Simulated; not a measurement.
I need a single point of LiCNO, space group R3m. Use the program, Python API. Level of theory: LDA, PAW, cutoff 420 eV, 6×6×6 k-points, fixed occupations.

```yaml
crystal:
  lattice:
    - [1.64399, 0.94916, 4.76205]
    - [-1.64399, 0.94916, 4.76205]
    - [0.00000, -1.89831, 4.76205]
  atoms:
    - { symbol: Li, position: [0.00526, 0.00526, 0.00526] }
    - { symbol: C, position: [0.49746, 0.49746, 0.49746] }
    - { symbol: N, position: [0.41396, 0.41396, 0.41396] }
    - { symbol: O, position: [0.58332, 0.58332, 0.58332] }
```

`run_scf.py`
```python
# -*- coding: utf-8 -*-
"""Self-consistent field of LiCNO at the given structure."""

from pathlib import Path
import sys
import warnings

import dft as az
import numpy as np
from pymatgen.core import Lattice, Structure
from pymatgen.io.ase import AseAtomsAdaptor

warnings.simplefilter("ignore", az.DeckWarning)

pmg_structure = Structure(
    Lattice([[1.643988, 0.949157, 4.762054], [-1.643988, 0.949157, 4.762054], [0.0, -1.898314, 4.762054]]),
    ["Li", "C", "N", "O"],
    [
        [0.005259, 0.005259, 0.005259],
        [0.497462, 0.497462, 0.497462],
        [0.41396, 0.41396, 0.41396],
        [0.583319, 0.583319, 0.583319],
    ],
)
system = az.Crystal.from_ase(AseAtomsAdaptor.get_atoms(pmg_structure))

# settings of the run
base = (
    system.calculation()
    .functional("LDA")
    .kpoints(spacing=0.44)
    .basis(420)
    .occupations("Fixed")
    .density()
    .potential()
    .electron_localization_function()
    .output_files(volumetric_format="npy")
    .band_table()
)
try:
    out = base.run()
except az.NonConvergedError as error:
    sys.exit(f"no convergence: {error}")
except az.RefusalError as error:
    sys.exit(f"input refused: {error}")
report = out.report

energy = report["free_energy_ev"]
print("LiCNO: {:.6f} eV = {:.6f} Ry = {:.6f} Ha".format(energy, energy / 13.605693, energy / 27.211386))
print("Fermi level {:.4f} eV, {} k-points, {} symmetry operations".format(report["fermi_energy_ev"], report["n_kpoints"], report["n_symmetry_ops"]))

print(base.to_python())

folder = Path(out.write_results("fields"))
print("densities in e/A^3, potentials in eV, ELF without unit")
for name in sorted(p.name for p in folder.glob("*.npy")):
    field = np.load(folder / name)
    print(f"{name:16s} {str(field.shape):16s} min {field.min():10.4f}  mean {field.mean():10.4f}  max {field.max():10.4f}")

# band edges over the mesh points; the true edges can lie between them
levels = np.array(report["eigenvalues_ev"])
filled = round(report["n_electrons"] / 2)
top, bottom = levels[:, filled - 1], levels[:, filled]
print("top of band", filled, "at k =", report["kpoints_frac"][top.argmax()], f"{top.max():.4f} eV")
print("bottom of band", filled + 1, "at k =", report["kpoints_frac"][bottom.argmin()], f"{bottom.min():.4f} eV")
print(f"gap by band count {bottom.min() - top.max():.3f} eV, least direct gap {(bottom - top).min():.3f} eV")
```

```console
$ python run_scf.py
LiCNO: -1375.039051 eV = -101.063507 Ry = -50.531754 Ha
Fermi level 1.3810 eV, 32 k-points, 6 symmetry operations
(
    az.Lattice.of(((1.643988, 0.949157, 4.762054), (-1.643988, 0.949157, 4.762054), (0.0, -1.898314, 4.762054)))
    .atom("Li", (0.005259, 0.005259, 0.005259))
    .atom("C", (0.49746199999999996, 0.497462, 0.49746199999999996))
    .atom("N", (0.41396, 0.41396, 0.41395999999999994))
    .atom("O", (0.583319, 0.583319, 0.583319))
    .calculation()
    .basis(cutoff=420.0)
    .kpoints(spacing=0.44)
    .functional("lda")
    .occupations(method="fixed")
    .density()
    .potential()
    .output_files(volumetric_format="npy")
    .electron_localization_function()
    .band_table(publish=True)
)

densities in e/A^3, potentials in eV, ELF without unit
elf.npy          (24, 36, 24)     min     0.0043  mean     0.3157  max     0.9988
rho.npy          (24, 36, 24)     min     0.0159  mean     0.4037  max     8.9818
v_es.npy         (24, 36, 24)     min   -94.0962  mean     1.1928  max     8.3472
v_tot.npy        (24, 36, 24)     min  -115.2414  mean    -8.1333  max     3.1003
top of band 9 at k = [-0.5, -0.5, -0.5] 1.3810 eV
bottom of band 10 at k = [0.0, 0.0, 0.0] 5.8687 eV
gap by band count 4.488 eV, least direct gap 4.643 eV
```

Absolute energies stand on the zero of these potentials, so only differences at equal settings mean something. A total without «per atom» is that of the cell as typed. Semilocal gaps usually lie well under measured ones. Under fixed occupations the level called the Fermi level is the highest filled one on the SCF mesh; off the mesh a filled band can lie a little above it. The zero of the levels is a convention of the potentials, so an absolute Fermi energy is no work function. The fields are valence quantities on the plane-wave grid; their values near the nuclei depend on the potentials. This cell is a computed structure, which may not be the phase found in nature. Levels are Kohn-Sham eigenvalues on this mesh. Run time: 5.8 s on 1 thread of Arm Neoverse N1, on a shared host, peak memory 0.42 GiB.

(A comment or docstring line of the script was reworded after the run, the code is as it ran; lines on the test bed's own set-up are left out of the output.)
